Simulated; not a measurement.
**Te2Rh: a trial structure relaxed**

Where does Te2Rh go from the start given, structure reported for this formula (P-3m1, No. 164)?

The COD entry's cell or inner coordinates are ideal or old and differ from later refinements, so a difference from it is no clean test against experiment.

Program: an electronic-structure code. Level of theory: DFT PBE, scalar-relativistic, plane waves, PAW. These are calculated values, not measurements.

## 1. The starting structure

It takes space group P-3m1 (No. 164, trigonal). Conventional cell: a = 3.920 Å, b = 3.920 Å, c = 5.410 Å, α = 90.00°, β = 90.00°, γ = 120.00°. Te (site symmetry 3m) is surrounded by 3 Rh at 2.64 Å. Rh (site symmetry -3m) has 6 Te at 2.64 Å as nearest neighbours.

Structure file:

```
Te Rh
1.0
     3.92000    0.00000    0.00000
    -1.96000    3.39482    0.00000
     0.00000    0.00000    5.41000
Te Rh
2 1
Direct
  0.33333 0.66667 0.25000
  0.66667 0.33333 0.75000
  0.00000 0.00000 0.00000
```

## 2. A first look at the start

Input file input.yaml:

```yaml
crystal:
  lattice:
    - [3.9200001806, 0.0, 0.0]
    - [-1.9600000903, 3.3948197393, 0.0]
    - [0.0, 0.0, 5.41]
  atoms:
    - { symbol: Te, position: [0.3333333333, 0.6666666667, 0.25] }
    - { symbol: Te, position: [0.6666666667, 0.3333333333, 0.75] }
    - { symbol: Rh, position: [0.0, 0.0, 0.0] }
basis:
  ecutwfc: 420
kpoints:
  mp_grid: { grid: [6, 6, 4] }
hamiltonian:
  xc: pbe
scf:
  occupations: { method: gaussian, width: 0.1 }
  lower_state_search: "off"
output:
  forces: true
  stress: true
  eigenvalues: true
```

Command:

```bash
dft run input.yaml --threads 1 --pin off --max-ram 2560MiB --backend cpu --events-out ev --progress --plain --runs-dir out
```

Output, cut to the lines that bear on the results:

```text
[...]
SCF converged after 6 iterations
Free energy (F): -20363.914378 eV
[...]
E sigma→0 (E₀):  -20363.908676 eV
Entropy (-TS):   -0.011405 eV (-3.802 meV/atom)
Fermi energy:    12.785354 eV
[...]
--- Forces (eV/Å), atoms counted from 1 ---
  atom   1  Te     0.00000000    -0.00000000     0.29294580
  atom   2  Te    -0.00000000     0.00000000    -0.29294580
  atom   3  Rh    -0.00000000     0.00000000     0.00000000
[...]
--- Stress (GPa, compression-positive) ---
        3.994653      -0.000000      -0.000000
       -0.000000       3.994653      -0.000000
       -0.000000      -0.000000       2.932906
  P = ⅓ Tr σ = 3.6407 GPa (36.407 kbar)
--- Band table (eV; the first three rows and the last of 24) ---
[...]
```

It took 2.3 s on 1 thread of Arm Neoverse V2, shared host; peak memory 0.34 GiB.

The probe gives pressure 3.6 GPa, largest force 0.29 eV/Å, gap on this mesh none (metal). By this gap the next run takes a mesh of 12×12×10.

## 3. Relaxing cell and atoms

input.yaml, as its differences from that of step 2:

```diff
@@ -12,3 +12,3 @@
 kpoints:
-  mp_grid: { grid: [6, 6, 4] }
+  mp_grid: { grid: [12, 12, 10] }
 hamiltonian:
@@ -17,3 +17,2 @@
   occupations: { method: gaussian, width: 0.1 }
-  lower_state_search: "off"
 output:
@@ -22 +21,6 @@
   eigenvalues: true
+relax:
+  adjacent_minimum: "off"
+  f_tol: 0.01
+  max_steps: 80
+  cell: { stress_tol: 0.05 }
```

Command:

```bash
dft run input.yaml --threads 1 --pin off --max-ram 2560MiB --backend cpu --events-out ev --progress --plain --runs-dir out
```

Output:

```text
Warning: RAYON_NUM_THREADS=1 ignored (pool sized by the plan → 1); use --threads N
Engine: dft, aarch64-unknown-linux-gnu
Pseudopotentials: kind: paw
Pseudopotential: Te, paw, valence charge 16, recommended cutoff 420 eV (normal), Te.paw
Pseudopotential: Rh, paw, valence charge 17, recommended cutoff 420 eV (normal), Rh.paw
Functional definition: PBE
  parameter kappa = 0.804
  parameter beta = 0.06672455060314922
  exchange = pbe_x(kappa = kappa, mu = beta*pi^2/3)
  correlation = pbe_c(beta = beta)
Crystal: 3 atoms, lattice volume = 71.995 Å³
Basis set: ecut = 420 eV, 1399 PW (Γ), exchange–correlation on 54×54×80 points (8 copies of the dense FFT grid, shifted against one another)
Bands: 30, of which v1, the nominal top of the filled ones, is band 25 counted from 1 (24 counted from 0)
Symmetry: 12 space group operations
Space group: P-3m1 (ITA 164), of the structure as read, at distance tolerance 4.2e-5 Å
k-points: 162 of 1440
Non-local potential: Te, projectors of the file, l = 0: 2, l = 1: 2, l = 2: 2, l = 3: 2
Non-local potential: Rh, projectors of the file, l = 0: 3, l = 1: 2, l = 2: 2, l = 3: 1
PAW form: soft (Blöchl's): semilocal exchange-correlation on the pseudo side does not see the compensation charge
PAW one-centre angular grid: Te, 590 points (default); XC on 64 Gauss nodes
PAW one-centre angular grid: Rh, 590 points (default); XC on 64 Gauss nodes
Initial density: superposition of atomic densities (neutral atoms: chi_scale 0, normalization atom), corrected by the library's trained network
Initial wavefunctions: pseudopotential atomic-orbital guess
Functional: x = pbe(κ = 0.804, μ = 0.2195149727645171), c = pbe(β = 0.06672455060314922)
SCF iter   1: F=—  HF=-20363.923673 eV  |F-HF|=—  |Δ(HF+E_count)|=         —  Δρ=4.63e-3  dr2=2.38e-2  ethr=1.77e-3  ⟨swp⟩=6.3  Hψ=20867  notcnv=0
preconditioner: auto → LDOS  [metal: Δε(μ)=0.012 eV  Ē_g=8.790 eV  σ=0.100 eV  W_gap=0.07  n_scr=22 (ndim 8)  ℏωp=20.1 eV  f_vac=0.014  D(μ)=1.94/eV (n_scr^D=20)  β→1.0]
SCF iter   2: F=—  HF=-20363.923288 eV  |F-HF|=—  |Δ(HF+E_count)|=   3.85e-4  Δρ=3.60e-3  dr2=9.09e-3  ethr=4.85e-5  ⟨swp⟩=2.0  Hψ=8202  notcnv=0  defer=30
SCF iter   3: F=—  HF=-20363.921869 eV  |F-HF|=—  |Δ(HF+E_count)|=   1.42e-3  Δρ=5.90e-4  dr2=3.00e-4  ethr=1.86e-5  ⟨swp⟩=2.0  Hψ=8292  notcnv=0  defer=34
SCF iter   4: F=—  HF=-20363.921862 eV  |F-HF|=—  |Δ(HF+E_count)|=   6.99e-6  Δρ=1.42e-4  dr2=1.81e-5  ethr=6.12e-7  ⟨swp⟩=2.0  Hψ=6069  notcnv=0  defer=34
SCF iter   5: F=—  HF=-20363.921861 eV  |F-HF|=—  |Δ(HF+E_count)|=   1.20e-6  Δρ=4.43e-5  dr2=1.50e-6  ethr=3.70e-8  ⟨swp⟩=2.0  Hψ=7983  notcnv=0  defer=34
SCF iter   6: F=-20363.921861 eV  HF=-20363.921861 eV  |F-HF|=2.48e-8  |Δ(HF+E_count)|=   1.26e-7  Δρ=7.43e-6  dr2=2.99e-8  ethr=2.04e-10  ⟨swp⟩=8.1  Hψ=26641  notcnv=0
SCF 1 converged in 6 iterations: F = -20363.921861 eV  dr2 = 2.99e-8
relax step   1: F+E_penalty+E_count = -20363.92186098 eV  Δ(F+E_penalty+E_count) = +0.000e0 eV  max|allowed force component| = 3.469e-1 eV/Å  Δτ_max = 0.0000 Å  P = +3.641 GPa  Ω = 71.995 Å³  (6 SCF iters, dr2 threshold 1.00e-7 eV, accepted)
Crystal: 3 atoms, lattice volume = 77.894 Å³
Basis set: ecut = 420 eV, 1519 PW (Γ), exchange–correlation on 54×54×80 points (8 copies of the dense FFT grid, shifted against one another)
Initial density: handed on by an earlier stage of this run
Initial wavefunctions: those handed on with the density
iter 1 solved again at ethr=1.88e-5 eV; its pass at ethr=3.10e-3 eV (dr2=9.22e-3 eV) is discarded
SCF iter   1: F=—  HF=-20363.906885 eV  |F-HF|=—  |Δ(HF+E_count)|=         —  Δρ=3.86e-3  dr2=1.00e-2  ethr=1.88e-5  ⟨swp⟩=2.1  Hψ=26691  notcnv=0
preconditioner: auto → LDOS  [metal: Δε(μ)=0.010 eV  Ē_g=8.317 eV  σ=0.100 eV  W_gap=0.05  n_scr=22 (ndim 8)  ℏωp=19.3 eV  f_vac=0.023  D(μ)=2.16/eV (n_scr^D=20)  β→1.0]
SCF iter   2: F=—  HF=-20363.908425 eV  |F-HF|=—  |Δ(HF+E_count)|=   1.54e-3  Δρ=2.92e-3  dr2=7.00e-3  ethr=1.88e-5  ⟨swp⟩=2.0  Hψ=9045  notcnv=0
SCF iter   3: F=—  HF=-20363.907231 eV  |F-HF|=—  |Δ(HF+E_count)|=   1.19e-3  Δρ=6.29e-4  dr2=3.26e-4  ethr=1.43e-5  ⟨swp⟩=3.0  Hψ=8827  notcnv=0
SCF iter   4: F=—  HF=-20363.907200 eV  |F-HF|=—  |Δ(HF+E_count)|=   3.10e-5  Δρ=1.38e-4  dr2=1.75e-5  ethr=6.66e-7  ⟨swp⟩=2.0  Hψ=8178  notcnv=0
SCF iter   5: F=—  HF=-20363.907200 eV  |F-HF|=—  |Δ(HF+E_count)|=   4.64e-7  Δρ=2.98e-5  dr2=5.46e-7  ethr=3.57e-8  ⟨swp⟩=2.4  Hψ=8713  notcnv=0
SCF iter   6: F=-20363.907201 eV  HF=-20363.907201 eV  |F-HF|=2.50e-8  |Δ(HF+E_count)|=   4.04e-7  Δρ=8.89e-6  dr2=5.60e-8  ethr=6.12e-10  ⟨swp⟩=6.7  Hψ=20250  notcnv=0
SCF 2 converged in 6 iterations: F = -20363.907201 eV  dr2 = 5.60e-8
relax step   2: F+E_penalty+E_count = -20363.90720052 eV  Δ(F+E_penalty+E_count) = +1.466e-2 eV  max|allowed force component| = 4.190e-1 eV/Å  Δτ_max = 0.0058 Å  P = -3.716 GPa  Ω = 77.894 Å³  energy of the carried Pulay correction = -1.715e-3 eV  (6 SCF iters, dr2 threshold 3.00e-7 eV, rejected (line search))
Crystal: 3 atoms, lattice volume = 74.696 Å³
Basis set: ecut = 420 eV, 1483 PW (Γ), exchange–correlation on 54×54×80 points (8 copies of the dense FFT grid, shifted against one another)
iter 1 solved again at ethr=4.77e-6 eV; its pass at ethr=3.10e-3 eV (dr2=2.34e-3 eV) is discarded
SCF iter   1: F=—  HF=-20363.950137 eV  |F-HF|=—  |Δ(HF+E_count)|=         —  Δρ=2.04e-3  dr2=2.52e-3  ethr=4.77e-6  ⟨swp⟩=2.0  Hψ=27886  notcnv=0
preconditioner: auto → LDOS  [metal: Δε(μ)=0.007 eV  Ē_g=8.561 eV  σ=0.100 eV  W_gap=0.04  n_scr=22 (ndim 8)  ℏωp=19.7 eV  f_vac=0.013  D(μ)=2.07/eV (n_scr^D=20)  β→1.0]
SCF iter   2: F=—  HF=-20363.950502 eV  |F-HF|=—  |Δ(HF+E_count)|=   3.65e-4  Δρ=1.53e-3  dr2=1.82e-3  ethr=4.77e-6  ⟨swp⟩=2.0  Hψ=8828  notcnv=0
SCF iter   3: F=—  HF=-20363.950174 eV  |F-HF|=—  |Δ(HF+E_count)|=   3.28e-4  Δρ=3.25e-4  dr2=8.35e-5  ethr=3.71e-6  ⟨swp⟩=2.5  Hψ=8649  notcnv=0
SCF iter   4: F=—  HF=-20363.950166 eV  |F-HF|=—  |Δ(HF+E_count)|=   7.78e-6  Δρ=7.15e-5  dr2=4.29e-6  ethr=1.70e-7  ⟨swp⟩=2.0  Hψ=8174  notcnv=0
SCF iter   5: F=—  HF=-20363.950167 eV  |F-HF|=—  |Δ(HF+E_count)|=   4.93e-7  Δρ=1.52e-5  dr2=1.26e-7  ethr=8.77e-9  ⟨swp⟩=2.3  Hψ=8642  notcnv=0
SCF iter   6: F=—  HF=-20363.950167 eV  |F-HF|=—  |Δ(HF+E_count)|=   1.10e-7  Δρ=4.57e-6  dr2=1.39e-8  ethr=2.58e-10  ⟨swp⟩=2.0  Hψ=7866  notcnv=0
SCF iter   7: F=—  HF=-20363.950167 eV  |F-HF|=—  |Δ(HF+E_count)|=   2.19e-9  Δρ=1.00e-6  dr2=9.83e-10  ethr=2.84e-11  ⟨swp⟩=2.3  Hψ=8337  notcnv=0
SCF iter   8: F=-20363.950167 eV  HF=-20363.950167 eV  |F-HF|=1.46e-11  |Δ(HF+E_count)|=  8.00e-11  Δρ=1.98e-7  dr2=9.50e-12  ethr=1.00e-12  ⟨swp⟩=5.1  Hψ=24930  notcnv=0
SCF 3 converged in 8 iterations: F = -20363.950167 eV  dr2 = 9.50e-12
relax step   3: F+E_penalty+E_count = -20363.95016672 eV  Δ(F+E_penalty+E_count) = -2.831e-2 eV  max|allowed force component| = 2.071e-2 eV/Å  Δτ_max = 0.0005 Å  P = -0.065 GPa  Ω = 74.696 Å³  energy of the carried Pulay correction = -8.024e-4 eV  (8 SCF iters, accepted)
Crystal: 3 atoms, lattice volume = 74.697 Å³
iter 1 solved again at ethr=1.11e-9 eV; its pass at ethr=3.10e-3 eV (dr2=5.45e-7 eV) is discarded
SCF iter   1: F=—  HF=-20363.950173 eV  |F-HF|=—  |Δ(HF+E_count)|=         —  Δρ=2.32e-5  dr2=2.77e-7  ethr=1.11e-9  ⟨swp⟩=3.0  Hψ=25157  notcnv=0
preconditioner: auto → LDOS  [metal: Δε(μ)=0.003 eV  Ē_g=8.563 eV  σ=0.100 eV  W_gap=0.02  n_scr=22 (ndim 8)  ℏωp=19.7 eV  f_vac=0.016  D(μ)=2.07/eV (n_scr^D=20)  β→1.0]
SCF iter   2: F=—  HF=-20363.950177 eV  |F-HF|=—  |Δ(HF+E_count)|=   4.37e-6  Δρ=8.05e-6  dr2=5.26e-8  ethr=5.65e-10  ⟨swp⟩=2.9  Hψ=8211  notcnv=0
SCF iter   3: F=-20363.950177 eV  HF=-20363.950177 eV  |F-HF|=3.69e-9  |Δ(HF+E_count)|=   7.01e-9  Δρ=2.55e-6  dr2=4.51e-9  ethr=5.97e-11  ⟨swp⟩=5.6  Hψ=17350  notcnv=0
SCF 4 converged in 3 iterations: F = -20363.950177 eV  dr2 = 4.51e-9
relax step   4: F+E_penalty+E_count = -20363.95017718 eV  Δ(F+E_penalty+E_count) = -1.047e-5 eV  max|allowed force component| = 2.114e-2 eV/Å  Δτ_max = 0.0000 Å  P = -0.063 GPa  Ω = 74.697 Å³  energy of the carried Pulay correction = -8.028e-4 eV  (3 SCF iters, dr2 threshold 2.93e-8 eV, accepted)
Crystal: 3 atoms, lattice volume = 75.024 Å³
iter 1 solved again at ethr=4.83e-7 eV; its pass at ethr=3.10e-3 eV (dr2=2.37e-4 eV) is discarded
SCF iter   1: F=—  HF=-20363.950113 eV  |F-HF|=—  |Δ(HF+E_count)|=         —  Δρ=5.39e-4  dr2=1.37e-4  ethr=4.83e-7  ⟨swp⟩=3.0  Hψ=25801  notcnv=0
preconditioner: auto → LDOS  [metal: Δε(μ)=0.008 eV  Ē_g=8.563 eV  σ=0.100 eV  W_gap=0.05  n_scr=22 (ndim 8)  ℏωp=19.6 eV  f_vac=0.017  D(μ)=2.04/eV (n_scr^D=20)  β→1.0]
SCF iter   2: F=—  HF=-20363.950110 eV  |F-HF|=—  |Δ(HF+E_count)|=   3.60e-6  Δρ=2.51e-4  dr2=3.21e-5  ethr=2.79e-7  ⟨swp⟩=2.1  Hψ=8073  notcnv=0
SCF iter   3: F=—  HF=-20363.950107 eV  |F-HF|=—  |Δ(HF+E_count)|=   2.31e-6  Δρ=9.21e-5  dr2=6.90e-6  ethr=6.55e-8  ⟨swp⟩=2.0  Hψ=8666  notcnv=0
SCF iter   4: F=—  HF=-20363.950105 eV  |F-HF|=—  |Δ(HF+E_count)|=   2.77e-6  Δρ=2.10e-5  dr2=2.57e-7  ethr=1.41e-8  ⟨swp⟩=3.0  Hψ=8850  notcnv=0
SCF iter   5: F=-20363.950105 eV  HF=-20363.950105 eV  |F-HF|=3.18e-9  |Δ(HF+E_count)|=   1.72e-8  Δρ=4.03e-6  dr2=1.09e-8  ethr=5.70e-11  ⟨swp⟩=4.0  Hψ=22754  notcnv=0
SCF 5 converged in 5 iterations: F = -20363.950105 eV  dr2 = 1.09e-8
relax step   5: F+E_penalty+E_count = -20363.95010451 eV  Δ(F+E_penalty+E_count) = +7.267e-5 eV  max|allowed force component| = 2.353e-2 eV/Å  Δτ_max = 0.0096 Å  P = +0.019 GPa  Ω = 75.024 Å³  energy of the carried Pulay correction = -8.980e-4 eV  (5 SCF iters, dr2 threshold 2.79e-8 eV, accepted)
Crystal: 3 atoms, lattice volume = 74.858 Å³
iter 1 solved again at ethr=1.17e-7 eV; its pass at ethr=3.10e-3 eV (dr2=5.72e-5 eV) is discarded
SCF iter   1: F=—  HF=-20363.950268 eV  |F-HF|=—  |Δ(HF+E_count)|=         —  Δρ=2.92e-4  dr2=5.23e-5  ethr=1.17e-7  ⟨swp⟩=3.0  Hψ=24757  notcnv=0
preconditioner: auto → LDOS  [metal: Δε(μ)=0.008 eV  Ē_g=8.562 eV  σ=0.100 eV  W_gap=0.04  n_scr=22 (ndim 8)  ℏωp=19.7 eV  f_vac=0.016  D(μ)=2.05/eV (n_scr^D=20)  β→1.0]
SCF iter   2: F=—  HF=-20363.950271 eV  |F-HF|=—  |Δ(HF+E_count)|=   2.85e-6  Δρ=1.54e-4  dr2=1.33e-5  ethr=1.07e-7  ⟨swp⟩=2.0  Hψ=6180  notcnv=0
SCF iter   3: F=—  HF=-20363.950267 eV  |F-HF|=—  |Δ(HF+E_count)|=   3.47e-6  Δρ=4.52e-5  dr2=1.64e-6  ethr=2.72e-8  ⟨swp⟩=2.0  Hψ=8654  notcnv=0
SCF iter   4: F=—  HF=-20363.950267 eV  |F-HF|=—  |Δ(HF+E_count)|=   2.51e-7  Δρ=9.74e-6  dr2=6.65e-8  ethr=3.35e-9  ⟨swp⟩=2.8  Hψ=8327  notcnv=0
SCF iter   5: F=-20363.950267 eV  HF=-20363.950267 eV  |F-HF|=1.89e-10  |Δ(HF+E_count)|=   4.62e-9  Δρ=2.11e-6  dr2=2.37e-9  ethr=7.06e-11  ⟨swp⟩=5.9  Hψ=18406  notcnv=0
SCF 6 converged in 5 iterations: F = -20363.950267 eV  dr2 = 2.37e-9
relax step   6: F+E_penalty+E_count = -20363.95026696 eV  Δ(F+E_penalty+E_count) = -1.624e-4 eV  max|allowed force component| = 1.101e-3 eV/Å  Δτ_max = 0.0051 Å  P = -0.004 GPa  Ω = 74.858 Å³  energy of the carried Pulay correction = -8.496e-4 eV  (5 SCF iters, dr2 threshold 3.46e-8 eV, accepted)
Initial wavefunctions: pseudopotential atomic-orbital guess (no wavefunctions were taken with the density)
iter 1 solved again at ethr=1.29e-7 eV; its pass at ethr=3.10e-3 eV (dr2=6.30e-5 eV) is discarded
SCF iter   1: F=—  HF=-20363.949595 eV  |F-HF|=—  |Δ(HF+E_count)|=         —  Δρ=4.05e-4  dr2=3.06e-6  ethr=1.29e-7  ⟨swp⟩=3.9  Hψ=33357  notcnv=0
preconditioner: auto → LDOS  [metal: Δε(μ)=0.007 eV  Ē_g=8.563 eV  σ=0.100 eV  W_gap=0.04  n_scr=22 (ndim 8)  ℏωp=19.7 eV  f_vac=0.016  D(μ)=2.05/eV (n_scr^D=20)  β→1.0]
SCF iter   2: F=—  HF=-20363.951076 eV  |F-HF|=—  |Δ(HF+E_count)|=   1.48e-3  Δρ=1.64e-5  dr2=2.51e-7  ethr=6.24e-9  ⟨swp⟩=2.0  Hψ=8826  notcnv=0
SCF iter   3: F=—  HF=-20363.951076 eV  |F-HF|=—  |Δ(HF+E_count)|=   7.15e-8  Δρ=7.79e-6  dr2=4.74e-8  ethr=5.12e-10  ⟨swp⟩=2.0  Hψ=8674  notcnv=0
SCF iter   4: F=—  HF=-20363.951076 eV  |F-HF|=—  |Δ(HF+E_count)|=   2.51e-8  Δρ=2.40e-6  dr2=4.98e-9  ethr=9.68e-11  ⟨swp⟩=2.0  Hψ=8178  notcnv=0
SCF iter   5: F=—  HF=-20363.951076 eV  |F-HF|=—  |Δ(HF+E_count)|=  3.02e-10  Δρ=5.87e-7  dr2=2.27e-10  ethr=1.02e-11  ⟨swp⟩=2.0  Hψ=8171  notcnv=0
SCF iter   6: F=-20363.951076 eV  HF=-20363.951076 eV  |F-HF|=1.09e-11  |Δ(HF+E_count)|=  9.09e-11  Δρ=1.74e-7  dr2=2.98e-11  ethr=1.00e-12  ⟨swp⟩=7.2  Hψ=24149  notcnv=0
SCF 7 converged in 6 iterations: F = -20363.951076 eV  dr2 = 2.98e-11
relax step   7: F+E_penalty+E_count = -20363.95107563 eV  Δ(F+E_penalty+E_count) = -8.087e-4 eV  max|allowed force component| = 1.147e-3 eV/Å  Δτ_max = 0.0000 Å  P = -0.008 GPa  Ω = 74.858 Å³  stress off target by 2.14e-2 GPa  SCF on the basis re-selected at this cell (its energy is not comparable with the rows above)  (6 SCF iters)
basis re-selected at this cell: Δ(F+E_penalty+E_count) = -8.087e-4 eV, ΔP = -0.005 GPa vs the last step (what re-selecting the basis moved, of the pressure what is left beyond the Pulay correction that the steps carried, after the strain that the cell walked since its last selection, with what the two solves' SCF thresholds leave and, on support functions, any second-order correction that the steps lacked; it is no measure of the basis error at this ecutwfc). This SCF's stress stands 2.14e-2 GPa from its target on what of the cell is left free (relax.cell.stress_tol is 5.00e-2 GPa) and its largest allowed force component is 1.15e-3 eV/Å (relax.f_tol is 1.00e-2 eV/Å): within both
SCF converged after 6 iterations
Free energy (F): -20363.951076 eV
Harris-Foulkes:  -20363.951076 eV  (|F-HF|=1.09e-11)
Internal energy: -20363.940817 eV  (E = F + TS)
E sigma→0 (E₀):  -20363.945946 eV
Entropy (-TS):   -0.010258 eV (-3.419 meV/atom)
Fermi energy:    12.060232 eV
--- Per-component energies (eV) ---
  E_band       = -670.845808
  E_kinetic    = 936.702523
  E_local      = -4821.541963  (includes V_loc(G=0)·N_el)
  E_nonlocal   = -264.406119
  E_hartree    = 2499.793727
  E_xc         = -470.753577
  E_vxc        = -487.297651  (∫ρ·V_xc dr)
  E_paw        = -12913.415795  (= ΣΔE_a)
  E_vpaw       = -1033.890795  (= ΣTr[D̂ρ^β])
  E_aug_tail   = 0.000559  (compensation charges beyond the density's cutoff)
  E_ewald      = -5330.320171
  E_smearing   = -0.010258  (= −TS)
  E_closure    = 0.000000  (closes the sum)
  Σ components = -20363.951076   (vs F -20363.951076, Δ=0.00e0)
--- Forces (eV/Å), atoms counted from 1 ---
  atom   1  Te    -0.00000000     0.00000000    -0.00114653
  atom   2  Te     0.00000000    -0.00000000     0.00114653
  atom   3  Rh     0.00000000     0.00000000     0.00000000
  max |Σ_I F_I| component: 2.89e-19 eV/Å
--- Stress (GPa, compression-positive) ---
       -0.002011      -0.000000      -0.000000
       -0.000000      -0.002011       0.000000
       -0.000000       0.000000      -0.021370
  P = ⅓ Tr σ = -0.0085 GPa (-0.085 kbar)
--- Band table (eV; the first three rows and the last of 162) ---
  k-point 0: bands = ["-66.0408", "-33.9862", "-33.9862", "-33.9420", "-24.9116", "-24.9116", "-24.9025", "-24.9023", "-24.8933", "-24.8933", "-24.8895", "-24.8895", "-24.8861", "-24.8861", "-0.9096", "1.8418", "6.4663", "7.9552", "7.9552", "10.0323", "10.0323", "11.0012", "12.5333", "12.5333", "13.9658", "14.2417", "14.2417", "16.0602", "18.2590", "19.1844"]
  k-point 1: bands = ["-66.0408", "-33.9862", "-33.9862", "-33.9420", "-24.9111", "-24.9111", "-24.9026", "-24.9022", "-24.8938", "-24.8938", "-24.8897", "-24.8897", "-24.8858", "-24.8858", "-0.8702", "1.7243", "6.6366", "7.9625", "7.9625", "10.0299", "10.0299", "10.9879", "12.4691", "12.4691", "13.7516", "14.3298", "14.3298", "16.1196", "18.4326", "19.1404"]
  k-point 2: bands = ["-66.0408", "-33.9862", "-33.9862", "-33.9420", "-24.9099", "-24.9099", "-24.9026", "-24.9021", "-24.8954", "-24.8954", "-24.8901", "-24.8901", "-24.8851", "-24.8851", "-0.7540", "1.4236", "7.0901", "7.9818", "7.9818", "10.0240", "10.0240", "10.9372", "12.3200", "12.3200", "13.2300", "14.5470", "14.5470", "16.3070", "18.7996", "19.0193"]
  k-point 161: bands = ["-66.0406", "-33.9905", "-33.9905", "-33.9418", "-24.9076", "-24.9076", "-24.9046", "-24.9021", "-24.8952", "-24.8952", "-24.8870", "-24.8858", "-24.8858", "-24.8836", "1.1898", "1.1898", "7.1713", "7.1713", "7.8923", "8.9374", "9.4474", "9.4474", "10.2919", "10.9399", "10.9399", "14.9144", "14.9144", "19.1538", "19.1538", "19.7559"]
--- Relaxed structure (6 steps of the walk, 5 accepted, 1 SCFs on fresh bases) ---
  F+E_penalty+E_count = -20363.95107563 eV   max|allowed force component| = 1.147e-3 eV/Å   (the final SCF, on the basis selected at the relaxed cell)
  cell:  # Å, volume = 74.8577 Å³
    - [3.9638273107651614, 5.032546986076786e-32, 1.2221718849162024e-17]
    - [-1.9819136553825807, 3.432775147337184, -6.110859424580986e-18]
    - [1.686721834876395e-17, 5.276349446917085e-32, 5.501440487592148]
  atoms:
    - { symbol: Te, position: [0.33333333333333326, 0.6666666666666665, 0.24927770939198723] }
    - { symbol: Te, position: [0.6666666666666665, 0.33333333333333326, 0.7507222906080128] }
    - { symbol: Rh, position: [1.2647085820053251e-34, -1.1819048900870384e-35, -3.7092061506874214e-68] }
```

Wall time 1.8 min (1 thread of Arm Neoverse V2, shared host); peak memory 0.55 GiB.

Step by step:

```
step  E - E(step 1) (eV/cell)  largest force component (eV/Å)  pressure (GPa)  volume (Å³)
   1                   0.0000                          0.3469            3.64        71.99
   2                   0.0147                          0.4190           -3.72        77.89
   3                  -0.0283                          0.0207           -0.06        74.70
   4                  -0.0283                          0.0211           -0.06        74.70
   5                  -0.0282                          0.0235            0.02        75.02
   6                  -0.0284                          0.0011            0.00        74.86
   7                  -0.0292                          0.0011           -0.01        74.86
```

Step 1 is the start. Step 7 repeats the geometry before it on a plane-wave basis chosen anew for that cell, so its energy need not be comparable with the rows above. Step 2 was tried and not accepted.

|  | before | after | change |
| --- | --- | --- | --- |
| a (Å) | 3.920 | 3.964 | +1.1 % |
| b (Å) | 3.920 | 3.964 | +1.1 % |
| c (Å) | 5.410 | 5.501 | +1.7 % |
| volume (Å³/atom) | 24.00 | 24.95 | +4.0 % |
| shortest distance (Å) | 2.637 | 2.668 | +1.2 % |
| space group (0.01 Å) | P-3m1 | P-3m1 | same |

Forces and stress were held to the start's 12 operations: a distortion of lower symmetry was not tested.

(Part 1 of 2 ends here.)
